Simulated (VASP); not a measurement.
# AlH3O3 (P-1) in VASP: single point with PBE+D3(BJ)

Aim: the single point of AlH3O3 with PBE+D3(BJ).

All numbers are computed with VASP 6.6.1; they aren't measurements. Logs are shortened: lines on timing, memory, paths and dates and some standing lists are left out, and cuts for length are marked.

### 1 The structure

The typed cell holds 14 atoms: a = 5.040 Å, b = 5.094 Å, c = 5.360 Å, α = 105.96°, β = 98.89°, γ = 119.00°.

The cell comes from a database or a generator and needn't be the stable form of this composition.

### 2 Single point, PBE+D3(BJ)

Contents of INCAR:

```
  PREC = Accurate
  ENCUT = 520
  EDIFF = 1E-6
  ISMEAR = 0
  SIGMA = 0.1
  LREAL = F
  LASPH = T
  NELM = 100
  ALGO = Fast
  ISIF = 2
  LWAVE = F
  LCHARG = F
  GGA = PE
  IVDW = 12
  NBANDS = 37
```

Contents of KPOINTS:

```
Automatic mesh
0
Gamma
  4 4 4
```

Contents of POSCAR:

```
AlH3O3
1.0
    5.0395790000      0.0000000000      0.0000000000
   -2.4699000000      4.4552160000      0.0000000000
   -0.8286660000     -2.1443660000      4.8414840000
Al H O
2 6 6
Direct
    0.1715160000      0.3339930000      0.0021580000
    0.8284840000      0.6660070000      0.9978420000
    0.5859850000      0.9139140000      0.7977980000
    0.0890780000      0.6309020000      0.4068400000
    0.4140150000      0.0860860000      0.2022020000
    0.9109220000      0.3690980000      0.5931600000
    0.6627140000      0.7819520000      0.4140950000
    0.3372860000      0.2180480000      0.5859050000
    0.2261450000      0.0965090000      0.2101730000
    0.0418320000      0.5243470000      0.7840800000
    0.9581680000      0.4756530000      0.2159200000
    0.4150620000      0.2666480000      0.7844450000
    0.7738550000      0.9034910000      0.7898270000
    0.5849380000      0.7333520000      0.2155550000
```

Potentials or basis: VASP PAW PBE potentials, release 64 (Al, H, O).

The run is started by

```bash
$ cat potpaw_PBE.64/Al/POTCAR potpaw_PBE.64/H/POTCAR potpaw_PBE.64/O/POTCAR > POTCAR
$ mpirun -np 1 vasp_std > vasp.out
```

OUTCAR:

```text
PREC = Accurate
   ENCUT = 520
   EDIFF = 1E-6
   ISMEAR = 0
   LREAL = F
   LASPH = T
   NELM = 100
   ISIF = 2
   GGA = PE
   IVDW = 12
 IVDW          = 12

 ion  position               nearest neighbor table
   1  0.172  0.334  0.002-  12 1.90  14 1.91  11 1.92  10 1.93   9 1.94  13 1.94   2 2.90   2 2.95
                             2 2.97
   2  0.828  0.666  0.998-  14 1.90  12 1.91  10 1.92  11 1.93  13 1.94   9 1.94   1 2.90   1 2.95
                             1 2.97
   3  0.586  0.914  0.798-  13 0.98
   4  0.089  0.631  0.407-  11 0.97
   5  0.414  0.086  0.202-   9 0.98
   6  0.911  0.369  0.593-  10 0.97
   7  0.663  0.782  0.414-  14 0.99
   8  0.337  0.218  0.586-  12 0.99
   9  0.226  0.097  0.210-   5 0.98   1 1.94   2 1.94
  10  0.042  0.524  0.784-   6 0.97   2 1.92   1 1.93
  11  0.958  0.476  0.216-   4 0.97   1 1.92   2 1.93
  12  0.415  0.267  0.784-   8 0.99   1 1.90   2 1.91
  13  0.774  0.903  0.790-   3 0.98   2 1.94   1 1.94
  14  0.585  0.733  0.216-   7 0.99   2 1.90   1 1.91

  LATTYP: Found a triclinic cell.
 ALAT       =     5.0395790000
 B/A-ratio  =     2.8366506652
 C/A-ratio  =     1.0205555278
 COS(alpha) =     0.0097257871
 COS(beta)  =     0.4996293914
 COS(gamma) =     0.8198643911

  Lattice vectors:

 A1 = (  -5.0395790000,   0.0000000000,   0.0000000000)
 A2 = ( -11.7203920000,   6.5995820000,  -4.8414840000)
 A3 = (  -2.5696790000,  -4.4552160000,   0.0000000000)

Analysis of symmetry for initial positions (statically):
=====================================================================
 Subroutine PRICEL returns:
 Original cell was already a primitive cell.

 Routine SETGRP: Setting up the symmetry group for a
 triclinic supercell.

 Subroutine GETGRP returns: Found  2 space group operations
 (whereof  2 operations were pure point group operations)
 out of a pool of  2 trial point group operations.

The static configuration has the point symmetry S_2 .

Analysis of symmetry for dynamics (positions and initial velocities):
=====================================================================
 Subroutine PRICEL returns:
 Original cell was already a primitive cell.

 Routine SETGRP: Setting up the symmetry group for a
 triclinic supercell.

 Subroutine GETGRP returns: Found  2 space group operations
 (whereof  2 operations were pure point group operations)
 out of a pool of  2 trial point group operations.

The dynamic configuration has the point symmetry S_2 .

 Subroutine INISYM returns: Found  2 space group operations
 (whereof  2 operations are pure point group operations),
 and found     1 'primitive' translations

----------------------------------------------------------------------------------------

                                     Primitive cell

  volume of cell :     108.7030

  direct lattice vectors                    reciprocal lattice vectors
     5.039579000  0.000000000  0.000000000     0.198429274  0.110005994  0.082686363
    -2.469900000  4.455216000  0.000000000     0.000000000  0.224456008  0.099414938
    -0.828666000 -2.144366000  4.841484000     0.000000000  0.000000000  0.206548240

  length of vectors
     5.039579000  5.094051003  5.359567166     0.241479875  0.245486924  0.206548240

  position of ions in fractional coordinates (direct lattice)
     0.171516000  0.333993000  0.002158000
     0.828484000  0.666007000  0.997842000
     0.585985000  0.913914000  0.797798000
     0.089078000  0.630902000  0.406840000
     0.414015000  0.086086000  0.202202000
     0.910922000  0.369098000  0.593160000
     0.662714000  0.781952000  0.414095000
     0.337286000  0.218048000  0.585905000
     0.226145000  0.096509000  0.210173000
     0.041832000  0.524347000  0.784080000
     0.958168000  0.475653000  0.215920000
     0.415062000  0.266648000  0.784445000
     0.773855000  0.903491000  0.789827000
     0.584938000  0.733352000  0.215555000

  ion indices of the primitive-cell ions
   primitive index   ion index
                 1           1
                 2           2
                 3           3
                 4           4
                 5           5
                 6           6
                 7           7
                 8           8
                 9           9
                10          10
                11          11
                12          12
                13          13
                14          14

----------------------------------------------------------------------------------------

 KPOINTS: Automatic mesh

Automatic generation of k-mesh.
 Grid dimensions read from file:
 generate k-points for:    4    4    4

 Generating k-lattice:

  Cartesian coordinates                     Fractional coordinates (reciprocal lattice)
     0.049607318  0.027501498  0.020671591     0.250000000  0.000000000  0.000000000
     0.000000000  0.056114002  0.024853735     0.000000000  0.250000000  0.000000000
     0.000000000  0.000000000  0.051637060     0.000000000  0.000000000  0.250000000

  Length of vectors
     0.060369969  0.061371731  0.051637060

  Shift w.r.t. Gamma in fractional coordinates (k-lattice)
     0.000000000  0.000000000  0.000000000

 Subroutine IBZKPT returns following result:
 ===========================================

 Found     36 irreducible k-points:

 Following reciprocal coordinates:
            Coordinates               Weight
  0.000000  0.000000  0.000000      1.000000
  0.250000  0.000000 -0.000000      2.000000
  0.500000  0.000000 -0.000000      1.000000
  0.000000  0.250000  0.000000      2.000000
  0.250000  0.250000 -0.000000      2.000000
  0.500000  0.250000  0.000000      2.000000
[... 16 lines left out ...]
  0.000000 -0.250000  0.250000      2.000000
  0.250000 -0.250000  0.250000      2.000000
 [... further k-points ...]
   k-points           NKPTS =     36   k-points in BZ     NKDIM =     36   number of bands    NBANDS=     37
   number of dos      NEDOS =    301   number of ions     NIONS =     14
   total plane-waves  NPLWV =  64000
   dimension x,y,z NGX =    40 NGY =   40 NGZ =   40
   dimension x,y,z NGXF=    80 NGYF=   80 NGZF=   80
   ions per type =               2   6   6
   NGX,Y,Z   is equivalent  to a cutoff of  13.20, 13.05, 12.41 a.u.
   NGXF,Y,Z  is equivalent  to a cutoff of  26.39, 26.11, 24.81 a.u.
 SYSTEM =  unknown system
   PREC   = accura    normal or accurate (medium, high low for compatibility)
   ISTART =      0    job   : 0-new  1-cont  2-samecut
   ICHARG =      2    charge: 1-file 2-atom 10-const
   ISPIN  =      1    spin polarized calculation?
   LNONCOLLINEAR =      F non collinear calculations
   LSORBIT =      F    spin-orbit coupling
   LASPH  =      T    aspherical Exc in radial PAW
   ENCUT  =  520.0 eV  38.22 Ry    6.18 a.u.   9.37  9.47  9.97*2*pi/ulx,y,z
   NELM   =    100;   NELMIN=  2; NELMDL= -5     # of ELM steps
   EDIFF  = 0.1E-05   stopping-criterion for ELM
   LREAL  =      F    real-space projection
   EDIFFG = 0.1E-04   stopping-criterion for IOM
   NSW    =      0    number of steps for IOM
   IBRION =     -1    ionic relax: 0-MD 1-quasi-New 2-CG
   NFREE  =      0    steps in history (QN), initial steepest desc. (CG)
   ISIF   =      2    stress and relaxation
   ISYM   =      2    0-nonsym 1-usesym 2-fastsym
   POTIM  = 0.5000    time-step for ionic-motion
   TEBEG  =    0.0;   TEEND  =   0.0 temperature during run
   PSTRESS=    0.0 pullay stress
   NELECT =      48.0000    total number of electrons
   NUPDOWN=      -1.0000    fix difference up-down
   EMIN   =  10.00;   EMAX   =-10.00  energy-range for DOS
   EFERMI =   0.00;   METHOD = LEGACY
   ISMEAR =     0;   SIGMA  =   0.10  broadening in eV -4-tet -1-fermi 0-gaus
   EFERMI_NEDOS =   21; number of points for ismear=-14 and -15
   IALGO  =     68    algorithm
   IMIX   =      4    mixing-type and parameters
     AMIX     =   0.40;   BMIX     =  1.00
     AMIX_MAG =   1.60;   BMIX_MAG =  1.00
  volume/ion in A,a.u.               =       7.76        52.40
  Fermi-wavevector in a.u.,A,eV,Ry     =   1.246641  2.355810 21.145001  1.554114
  Thomas-Fermi vector in A             =   2.380809
   LORBIT       =      0    0 simple, 1 ext, 2 COOP (PROOUT), +10 PAW based schemes
   GGA     = PE    functional components
   LHFCALC =     F    Hartree Fock is set to
   AEXX    =    0.0000 exact exchange contribution
   IVDW    =    12    specifies the selected vdW correction
   LEPSILON=     F    determine dielectric tensor
   LRPA    =     F    only Hartree local field effects (RPA)
 non-spin polarized calculation
 RMM-DIIS sequential band-by-band and
 Gauss-broadening in eV      SIGMA  =   0.10
  energy-cutoff  :      520.00
  volume of cell :      108.70
 maximum number of plane-waves:      2949
 NGX is ok and might be reduce to    40
   NGX = 19   NGY = 19   NGZ = 19

 number of electron      48.0000000 magnetization

 Free energy of the ion-electron system (eV)
  ---------------------------------------------------
  ext. energy  EPLUGINS =         0.00000000
  ---------------------------------------------------
  free energy    TOTEN  =       -81.84629227 eV

  energy without entropy =      -81.84629227  energy(sigma->0) =      -81.84629227

 E-fermi :   1.5416     XC(G=0):  -9.6762

 val. band max:        1.0975423787   @ k =   0.0000   0.5000   0.0000
 cond. band min:       6.0221195704   @ k =   0.0000   0.0000   0.0000
 fundamental gap:      4.9245771918
 Fermi energy:         1.5416069874

 k-point     1 :       0.0000    0.0000    0.0000
  band No.  band energies     occupation
      1     -17.9740      2.00000
      2     -16.7173      2.00000
      3     -16.5965      2.00000
      4     -16.4083      2.00000
      5     -16.2812      2.00000
      6     -16.0245      2.00000
[... 925 lines left out ...]
     35      14.4028      0.00000
     36      14.7741      0.00000

 [... further k-points ...]

 [bands above 36 left out]

------------------------ aborting loop because EDIFF is reached ----------------------------------------

 Edisp (eV)   -1.40588

 E8    (eV) :    -0.4202

  FORCE on cell =-STRESS in cart. coord.  units (eV):
  Direction    XX          YY          ZZ          XY          YZ          ZX
  --------------------------------------------------------------------------------------
  -------------------------------------------------------------------------------------
  Total      -1.44373    -1.47050    -1.63395     0.03315    -0.06763    -0.03168
  in kB     -21.27920   -21.67371   -24.08284     0.48861    -0.99684    -0.46689
  external pressure =      -22.35 kB  Pullay stress =        0.00 kB

 VOLUME and BASIS-vectors are now :
 -----------------------------------------------------------------------------
  energy-cutoff  :      520.00
  volume of cell :      108.70
      direct lattice vectors                 reciprocal lattice vectors
     5.039579000  0.000000000  0.000000000     0.198429274  0.110005994  0.082686363
    -2.469900000  4.455216000  0.000000000     0.000000000  0.224456008  0.099414938
    -0.828666000 -2.144366000  4.841484000     0.000000000  0.000000000  0.206548240

 POSITION                                       TOTAL-FORCE (eV/Angst)
 -----------------------------------------------------------------------------------
      0.03765      1.48338      0.01045         0.006963     -0.001035      0.004752
      1.70336      0.82747      4.83104        -0.006963      0.001035     -0.004752
      0.03473      2.36091      3.86253         0.001400      0.007641      0.004796
     -1.44648      1.93839      1.96971         0.008243     -0.001303      0.007159
      1.70628     -0.05006      0.97896        -0.001400     -0.007641     -0.004796
      3.18750      0.37246      2.87177        -0.008243      0.001303     -0.007159
      1.06531      2.59579      2.00483         0.007127      0.015850     -0.007625
      0.67570     -0.28494      2.83665        -0.007127     -0.015850      0.007625
      0.72714     -0.02072      1.01755         0.013978      0.009092      0.005433
     -1.73401      0.65472      3.79611        -0.021647     -0.021209     -0.034729
      3.47502      1.65613      1.04537         0.021647      0.021209      0.034729
      0.78310     -0.49416      3.79788        -0.014682     -0.008420     -0.035698
      1.01387      2.33157      3.82393        -0.013978     -0.009092     -0.005433
      0.95791      2.80501      1.04361         0.014682      0.008420      0.035698
 -----------------------------------------------------------------------------------
    total drift:                                0.000000      0.000000      0.000000

  FREE ENERGIE OF THE ION-ELECTRON SYSTEM (eV)
  ---------------------------------------------------
  free  energy   TOTEN  =       -83.2521727750 eV

  energy  without entropy=      -83.2521727750  energy(sigma->0) =      -83.25217278
```

It took 1.7 min on 1 thread of AMD EPYC 9R45 (Zen 5), shared host; peak memory 0.29 GiB.

What came out:

| Item | Value |
| --- | --- |
| Free energy | -83.2522 eV |
| Pressure | -2.2 GPa |
| Largest force | 0.046 eV/Å |
| Band gap on the k mesh | 4.92 eV, indirect (least direct gap 4.94 eV) |
| Dispersion energy per atom | -0.100 eV |

Forces on the atoms (eV/Å):
```
Al   0.007 -0.001  0.005
Al  -0.007  0.001 -0.005
H    0.001  0.008  0.005
H    0.008 -0.001  0.007
H   -0.001 -0.008 -0.005
H   -0.008  0.001 -0.007
H    0.007  0.016 -0.008
H   -0.007 -0.016  0.008
O    0.014  0.009  0.005
O   -0.022 -0.021 -0.035
O    0.022  0.021  0.035
O   -0.015 -0.008 -0.036
O   -0.014 -0.009 -0.005
O    0.015  0.008  0.036
```

A k mesh can miss the band edges.
